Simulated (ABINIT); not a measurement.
# TiRh3 (Pm-3m) in ABINIT: reference runs

How does TiRh3 come out in PBEsol? The cell is run as given and disturbed.

All numbers are computed with ABINIT 10.8.3 (patched build); they aren't measurements. Logs are shortened: lines on timing, memory, paths and dates and some standing lists are left out, and cuts for length are marked. The log counts tension as positive stress, the text compression.

**1. Starting point**

The structure is cubic, space group Pm-3m (No. 221). The conventional cell has a = 3.822 Å, b = 3.822 Å, c = 3.822 Å, α = 90.00°, β = 90.00°, γ = 90.00°. Around Rh (site symmetry 4/mmm) lie 8 Rh at 2.70 Å and 4 Ti at 2.70 Å. Around Ti (site symmetry m-3m) lie 12 Rh at 2.70 Å.

**2. Single point, PBEsol**

Contents of run.abi:

```
pp_dirpath "./"
pseudos "Rh.upf, Ti.upf"

acell 7.2225332483 7.2225332483 7.2225332483
rprim
     1.0000000000     0.0000000000     0.0000000000
     0.0000000000     1.0000000000     0.0000000000
     0.0000000000     0.0000000000     1.0000000000
ntypat 2
znucl 45 22
natom 4
typat 1 1 1 2
xred
     0.5000000000     0.5000000000     0.0000000000
     0.5000000000     0.0000000000     0.5000000000
     0.0000000000     0.5000000000     0.5000000000
     0.0000000000     0.0000000000     0.0000000000

ecut 44.0

kptopt 1
ngkpt 7 7 7
nshiftk 1
shiftk 0.0 0.0 0.0

ixc -116133

nband 38
occopt 3
tsmear 0.00183747

nstep 100
tolvrs 1.0e-10

iomode 3
prtwf 0
prtden 0
prteig 0
prtebands 0
enunit 1
```

Potentials or basis: PseudoDojo NC SR PBEsol v0.4.1 standard.

On the command line:

```sh
mpirun --bind-to none -np 4 abinit run.abi > log 2>&1
```

run.abo:

```text
.Version 10.8.3 of ABINIT
 Symmetries : space group Pm -3 m (#221); Bravais cP (primitive cubic)
================================================================================
 Values of the parameters that define the memory need of the present run
     intxc =       0    ionmov =       0      iscf =       7    lmnmax =       6
     lnmax =       6     mgfft =      45  mpssoang =       3    mqgrid =    3001
     natom =       4  nloc_mem =       1    nspden =       1   nspinor =       1
    nsppol =       1      nsym =      48    n1xccc =    2501    ntypat =       2
    occopt =       3   xclevel =       2
       mpw =        5280          nfft =       91125          nkpt =          20
================================================================================
================================================================================

--------------------------------------------------------------------------------
------------- Echo of variables that govern the present computation ------------
--------------------------------------------------------------------------------
 -outvars: echo values of preprocessed input variables --------
            acell      7.2225332483E+00  7.2225332483E+00  7.2225332483E+00 Bohr
              amu      1.02905500E+02  4.78800000E+01
             ecut      4.40000000E+01 Hartree
           enunit           1
              ixc     -116133
         kptrlatt        7    0    0      0    7    0      0    0    7
          kptrlen      5.05577327E+01
            natom           4
            nband          38
            ngfft          45      45      45
             nkpt          20
            nstep         100
             nsym          48
           ntypat           2
           occopt           3
           prtden           0
        prtebands           0
           prteig           0
            prtwf           0
          spgroup         221
           tolvrs      1.00000000E-10
           tsmear      1.83747000E-03 Hartree
            typat      1  1  1  2
           xangst      1.9109999987E+00  1.9109999987E+00  0.0000000000E+00
                       1.9109999987E+00  0.0000000000E+00  1.9109999987E+00
                       0.0000000000E+00  1.9109999987E+00  1.9109999987E+00
                       0.0000000000E+00  0.0000000000E+00  0.0000000000E+00
            xcart      3.6112666241E+00  3.6112666241E+00  0.0000000000E+00
                       3.6112666241E+00  0.0000000000E+00  3.6112666241E+00
                       0.0000000000E+00  3.6112666241E+00  3.6112666241E+00
                       0.0000000000E+00  0.0000000000E+00  0.0000000000E+00
             xred      5.0000000000E-01  5.0000000000E-01  0.0000000000E+00
                       5.0000000000E-01  0.0000000000E+00  5.0000000000E-01
[... 122 lines left out ...]
       0.000000000000      0.500000000000      0.500000000000
       0.000000000000      0.000000000000      0.000000000000
 rms dE/dt=  0.0000E+00; max dE/dt=  0.0000E+00; dE/dt below (all hartree)
    1       0.000000000000      0.000000000000      0.000000000000
    2       0.000000000000      0.000000000000      0.000000000000
    3       0.000000000000      0.000000000000      0.000000000000
    4       0.000000000000      0.000000000000      0.000000000000

 cartesian coordinates (angstrom) at end:
    1      1.91099999869834     1.91099999869834     0.00000000000000
    2      1.91099999869834     0.00000000000000     1.91099999869834
    3      0.00000000000000     1.91099999869834     1.91099999869834
    4      0.00000000000000     0.00000000000000     0.00000000000000

 cartesian forces (hartree/bohr) at end:
    1     -0.00000000000000    -0.00000000000000    -0.00000000000000
    2     -0.00000000000000    -0.00000000000000    -0.00000000000000
    3     -0.00000000000000    -0.00000000000000    -0.00000000000000
    4     -0.00000000000000    -0.00000000000000    -0.00000000000000
 frms,max,avg= 0.0000000E+00 0.0000000E+00   0.000E+00  0.000E+00  0.000E+00 h/b

 cartesian forces (eV/Angstrom) at end:
    1     -0.00000000000000    -0.00000000000000    -0.00000000000000
    2     -0.00000000000000    -0.00000000000000    -0.00000000000000
    3     -0.00000000000000    -0.00000000000000    -0.00000000000000
    4     -0.00000000000000    -0.00000000000000    -0.00000000000000
 frms,max,avg= 0.0000000E+00 0.0000000E+00   0.000E+00  0.000E+00  0.000E+00 e/A
 length scales=  7.222533248300  7.222533248300  7.222533248300 bohr
              =  3.821999997397  3.821999997397  3.821999997397 angstroms
 Fermi (or HOMO) energy (eV) =  14.85751   Average Vxc (eV)= -14.06402
 Eigenvalues (   eV  ) for nkpt=  20  k points:
 kpt#   1, nband= 38, wtk=  0.00292, kpt=  0.0000  0.0000  0.0000 (reduced coord)
 -63.48959  -63.38252  -63.38252  -41.81323  -31.59144  -31.59144  -31.59144  -31.30132
 -31.30132  -31.30132  -31.11492  -31.11492  -31.11492  -18.16305  -18.16305  -18.16305
   7.46966    9.09718    9.49394    9.49394    9.76337    9.76337    9.76337   12.80517
  12.80517   12.80517   14.67939   14.67939   15.71444   16.18536   16.18536   16.18536
  17.56776   17.56989   18.22886   18.29225   18.38002   18.44531
 prteigrs : prtvol=0 or 1, do not print more k-points.

--- !EnergyTerms
iteration_state     : {dtset: 1, }
comment             : Components of total free energy in Hartree
kinetic             :  1.39476777252430E+02
hartree             :  7.00573579123820E+01
xc                  : -6.51068753700708E+01
Ewald energy        : -3.17866757009667E+02
psp_core            :  1.32609272449525E+01
local_psp           : -2.72371325405496E+02
non_local_psp       :  2.15085732900067E+01
internal            : -4.11041322085463E+02
'-kT*entropy'       : -1.21458850514323E-03
total_energy        : -4.11042536673969E+02
total_energy_eV     : -1.11850372289632E+04
band_energy         : -2.80241051726623E+01
...

 Cartesian components of stress tensor (hartree/bohr^3)
  sigma(1 1)=  1.39003429E-04  sigma(3 2)=  0.00000000E+00
  sigma(2 2)=  1.39003429E-04  sigma(3 1)=  0.00000000E+00
  sigma(3 3)=  1.39003429E-04  sigma(2 1)=  0.00000000E+00

-Cartesian components of stress tensor (GPa)         [Pressure= -4.0896E+00 GPa]
- sigma(1 1)=  4.08962207E+00  sigma(3 2)=  0.00000000E+00
- sigma(2 2)=  4.08962207E+00  sigma(3 1)=  0.00000000E+00
- sigma(3 3)=  4.08962207E+00  sigma(2 1)=  0.00000000E+00

== END DATASET(S) ==============================================================
================================================================================

 -outvars: echo values of variables after computation  --------
            acell      7.2225332483E+00  7.2225332483E+00  7.2225332483E+00 Bohr
           etotal     -4.1104253667E+02
            fcart     -0.0000000000E+00 -0.0000000000E+00 -0.0000000000E+00
                      -0.0000000000E+00 -0.0000000000E+00 -0.0000000000E+00
                      -0.0000000000E+00 -0.0000000000E+00 -0.0000000000E+00
                      -0.0000000000E+00 -0.0000000000E+00 -0.0000000000E+00
           strten      1.3900342897E-04  1.3900342897E-04  1.3900342897E-04
                       0.0000000000E+00  0.0000000000E+00  0.0000000000E+00
           xangst      1.9109999987E+00  1.9109999987E+00  0.0000000000E+00
                       1.9109999987E+00  0.0000000000E+00  1.9109999987E+00
                       0.0000000000E+00  1.9109999987E+00  1.9109999987E+00
                       0.0000000000E+00  0.0000000000E+00  0.0000000000E+00
             xred      5.0000000000E-01  5.0000000000E-01  0.0000000000E+00
                       5.0000000000E-01  0.0000000000E+00  5.0000000000E-01
                       0.0000000000E+00  5.0000000000E-01  5.0000000000E-01
                       0.0000000000E+00  0.0000000000E+00  0.0000000000E+00
 Calculation completed.
```

Run time: 38 s. Hardware: 4 MPI ranks of AMD EPYC 9R45 (Zen 5), shared host; peak memory 0.36 GiB.

Results:

```
Free energy                                           : -11185.0372 eV
Pressure                                              : -4.1 GPa
Band gap on the k mesh                                : none (metal or under the smearing width)
Valence electrons inside the program's atomic spheres : Rh 14.07; Ti 9.50
```

Levels at points of the mesh, in eV from the Fermi level:
| k point | band 29 | band 30 | band 31 | band 32 | band 33 | band 34 |
| --- | --- | --- | --- | --- | --- | --- |
| (0.00, 0.00, 0.00) | 0.86 | 1.33 | 1.33 | 1.33 | 2.71 | 2.71 |

**3. Single point, PBEsol (atoms moved at random, drawn with an rms of 0.05 Å)**

Contents of run.abi:

```
# Pseudopotentials
pp_dirpath "./"
pseudos "Rh.upf, Ti.upf"

# Structure
acell 3*1.0 Angstrom
rprim
     3.8220000000     0.0000000000     0.0000000000
     0.0000000000     3.8220000000     0.0000000000
     0.0000000000     0.0000000000     3.8220000000
ntypat 2
znucl 45 22
natom 4
typat 1 1 1 2
xred
     0.5011620000     0.4873620000     0.0017490000
     0.4964570000     0.0033100000     0.4978700000
    -0.0073280000     0.4949750000     0.5033580000
    -0.0024260000    -0.0027370000     0.0040740000
chkprim 0
chksymtnons 0
tolsym 1.0e-6

# Plane-wave basis
ecut 44.0

# k points
kptopt 1
ngkpt 7 7 7
nshiftk 1
shiftk 0.0 0.0 0.0

# Exchange and correlation
ixc -116133

# Bands and occupations
nband 38
occopt 3
tsmear 0.05 eV

# SCF cycle
nstep 100
tolvrs 1.0e-10

# Output
iomode 3
prtwf 0
prtden 0
prteig 0
prtebands 0
```

Potentials or basis: PseudoDojo NC SR PBEsol v0.4.1 standard.

On the command line:

```sh
mpirun --bind-to none -np 4 abinit run.abi > log 2>&1
```

run.abo:

```text
.Version 10.8.3 of ABINIT
 Symmetries : space group P1 (#  1); Bravais aP (primitive triclinic)
================================================================================
 Values of the parameters that define the memory need of the present run
     intxc =       0    ionmov =       0      iscf =       7    lmnmax =       6
     lnmax =       6     mgfft =      45  mpssoang =       3    mqgrid =    3001
     natom =       4  nloc_mem =       1    nspden =       1   nspinor =       1
    nsppol =       1      nsym =       1    n1xccc =    2501    ntypat =       2
    occopt =       3   xclevel =       2
       mpw =        5280          nfft =       91125          nkpt =         172
================================================================================
================================================================================

--------------------------------------------------------------------------------
------------- Echo of variables that govern the present computation ------------
--------------------------------------------------------------------------------
 -outvars: echo values of preprocessed input variables --------
            acell      1.8897261259E+00  1.8897261259E+00  1.8897261259E+00 Bohr
              amu      1.02905500E+02  4.78800000E+01
          chkprim           0
      chksymtnons           0
             ecut      4.40000000E+01 Hartree
                       outvar_i_n : Printing only first  50 k-points.
              ixc     -116133
                       outvar_i_n : Printing only first  50 k-points.
         kptrlatt        7    0    0      0    7    0      0    0    7
          kptrlen      5.05577328E+01
            natom           4
            nband          38
            ngfft          45      45      45
             nkpt         172
            nstep         100
             nsym           1
           ntypat           2
                       prtocc : prtvol=0, do not print more k-points.
           occopt           3
           prtden           0
        prtebands           0
           prteig           0
            prtwf           0
            rprim      3.8220000000E+00  0.0000000000E+00  0.0000000000E+00
                       0.0000000000E+00  3.8220000000E+00  0.0000000000E+00
[... 166 lines left out ...]
 Fermi (or HOMO) energy (hartree) =   0.54610   Average Vxc (hartree)=  -0.51681
 Eigenvalues (hartree) for nkpt= 172  k points:
 kpt#   1, nband= 38, wtk=  0.00292, kpt=  0.0000  0.0000  0.0000 (reduced coord)
  -2.33331   -2.32938   -2.32929   -1.53645   -1.16125   -1.16111   -1.16102   -1.15041
  -1.15035   -1.15034   -1.14356   -1.14353   -1.14346   -0.66736   -0.66733   -0.66731
   0.27455    0.33417    0.34879    0.34893    0.35854    0.35871    0.35883    0.47035
   0.47048    0.47073    0.53903    0.53926    0.57729    0.59429    0.59466    0.59474
   0.64537    0.64605    0.66988    0.67735    0.67814    0.67838
      occupation numbers for kpt#   1
   2.00000    2.00000    2.00000    2.00000    2.00000    2.00000    2.00000    2.00000
   2.00000    2.00000    2.00000    2.00000    2.00000    2.00000    2.00000    2.00000
   2.00000    2.00000    2.00000    2.00000    2.00000    2.00000    2.00000    2.00000
   2.00000    2.00000    1.95818    1.95275    0.00000    0.00000    0.00000    0.00000
   0.00000    0.00000    0.00000    0.00000    0.00000    0.00000
 prteigrs : prtvol=0 or 1, do not print more k-points.

--- !EnergyTerms
iteration_state     : {dtset: 1, }
comment             : Components of total free energy in Hartree
kinetic             :  1.39481972798520E+02
hartree             :  7.01309768331693E+01
xc                  : -6.51083265542936E+01
Ewald energy        : -3.17789054994366E+02
psp_core            :  1.32609272178549E+01
local_psp           : -2.72525992266945E+02
non_local_psp       :  2.15088906712848E+01
internal            : -4.11040606294775E+02
'-kT*entropy'       : -1.20639881255399E-03
total_energy        : -4.11041812693588E+02
total_energy_eV     : -1.11850175284534E+04
band_energy         : -2.80279375669755E+01
...

 Cartesian components of stress tensor (hartree/bohr^3)
  sigma(1 1)=  1.30682592E-04  sigma(3 2)=  5.51562469E-06
  sigma(2 2)=  1.31165262E-04  sigma(3 1)=  8.91579043E-07
  sigma(3 3)=  1.28321801E-04  sigma(2 1)= -7.83033975E-07

-Cartesian components of stress tensor (GPa)         [Pressure= -3.8264E+00 GPa]
- sigma(1 1)=  3.84481458E+00  sigma(3 2)=  1.62275281E-01
- sigma(2 2)=  3.85901525E+00  sigma(3 1)=  2.62311611E-02
- sigma(3 3)=  3.77535774E+00  sigma(2 1)= -2.30376549E-02

== END DATASET(S) ==============================================================
================================================================================

 -outvars: echo values of variables after computation  --------
            acell      1.8897261259E+00  1.8897261259E+00  1.8897261259E+00 Bohr
           etotal     -4.1104181269E+02
            fcart     -4.2582716187E-03  8.3678611247E-03 -7.5977529733E-04
                      -7.7749302471E-04 -9.5068607378E-03  3.0356335784E-03
                       4.9398105654E-03  2.6792873213E-03 -1.0675496267E-03
                       9.5954077963E-05 -1.5402877082E-03 -1.2083086544E-03
            rprim      3.8220000000E+00  0.0000000000E+00  0.0000000000E+00
                       0.0000000000E+00  3.8220000000E+00  0.0000000000E+00
                       0.0000000000E+00  0.0000000000E+00  3.8220000000E+00
           strten      1.3068259151E-04  1.3116526248E-04  1.2832180141E-04
                       5.5156246937E-06  8.9157904347E-07 -7.8303397494E-07
           xangst      1.9154411640E+00  1.8626975640E+00  6.6846780000E-03
                       1.8974586540E+00  1.2650820000E-02  1.9028591400E+00
                      -2.8007616000E-02  1.8917944500E+00  1.9238342760E+00
                      -9.2721720000E-03 -1.0460814000E-02  1.5570828000E-02
             xred      5.0116200000E-01  4.8736200000E-01  1.7490000000E-03
                       4.9645700000E-01  3.3100000000E-03  4.9787000000E-01
                      -7.3280000000E-03  4.9497500000E-01  5.0335800000E-01
                      -2.4260000000E-03 -2.7370000000E-03  4.0740000000E-03
 Calculation completed.
```

It took 4 min on 4 MPI ranks of AMD EPYC 9R45 (Zen 5), shared host; peak memory 0.84 GiB.

Results:

| Quantity | Value |
| --- | --- |
| Free energy | -11185.0175 eV |
| Pressure | -3.8 GPa |
| Largest force | 0.515 eV/Å |
| Band gap on the k mesh | none (metal or under the smearing width) |
| Valence electrons inside the program's atomic spheres | Rh 14.08; Ti 9.48 |

Forces in eV/Å, atoms in the order of the input:
```
Rh  -0.219  0.430 -0.039
Rh  -0.040 -0.489  0.156
Rh   0.254  0.138 -0.055
Ti   0.005 -0.079 -0.062
```

Stress tensor (GPa, compression positive):
```
-3.84  0.02 -0.03
 0.02 -3.86 -0.16
-0.03 -0.16 -3.78
```
